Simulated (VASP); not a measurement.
# CeO2 under changes of volume

One of the cells (12.844 Å³/atom); the others are scaled copies at fixed shape and fractional positions:

```
Ce O
1.0
     0.00000    2.68080    2.68080
     2.68080    0.00000    2.68080
     2.68080    2.68080    0.00000
Ce O
1 2
Direct
  0.00000 0.00000 0.00000
  0.75000 0.75000 0.75000
  0.25000 0.25000 0.25000
```

* Program: VASP 6.6.1
* Functional: LDA
* Potentials or basis: VASP PAW LDA potentials, release 64 (Ce, O)
* Cutoff: 520 eV
* k mesh: 8 × 8 × 8
* Occupations: gaussian, width 0.02 eV
* Spin: collinear spin, ferromagnetic start
* Starting moments: [1.0, 0.0, 0.0] μB

| volume (Å³/atom) | energy over the lowest point (meV/atom) | pressure (GPa) | gap on the mesh (eV) |
| --- | --- | --- | --- |
| 12.330 | ? | ? | ? |
| 12.587 | 4.05 | 4.4 | 2.00 |
| 12.844 | 0.00 | 0.2 | 1.94 |
| 13.101 | 2.58 | -3.8 | 1.89 |
| 13.358 | 11.09 | -7.3 | 1.84 |

Task: What does the run at 12.330 Å³/atom give?

Result: Energy over the lowest point 15.36 meV/atom; pressure 9.2 GPa; gap on the mesh 2.06 eV.

Worked out: A Birch-Murnaghan fit of order 2 (a polynomial in V^(-2/3)) to the other rows has its minimum at 12.87 Å³/atom with B0 = V·E''(V) = 204 GPa. It gives 15.37 meV/atom at 12.330 Å³/atom, against the run's 15.36, and -dE/dV = 9.5 GPa, against 9.2. A straight line through the other rows of the gap, of slope -2.68 eV per unit of ln V, extrapolates to 2.05 eV, against the run's 2.06.

Energies are extrapolated to zero smearing.

Caveats: the magnetic or orbital state may not be the lowest; spin-orbit coupling is left out, which moves the levels of the heavy elements; without U or exact exchange the f levels are misplaced, which can shift volumes.

A mesh can miss the band edges.

Run times: 5 timed runs behind this (LDA equation of state; inputs of 3 atoms) needed 59 to 84 s of wall time each (median 64 s), on one MPI rank of AMD EPYC 9R14 (Zen 4). Launch command: `mpirun -np 1 vasp_std > vasp.out`. The hosts were shared with other jobs.
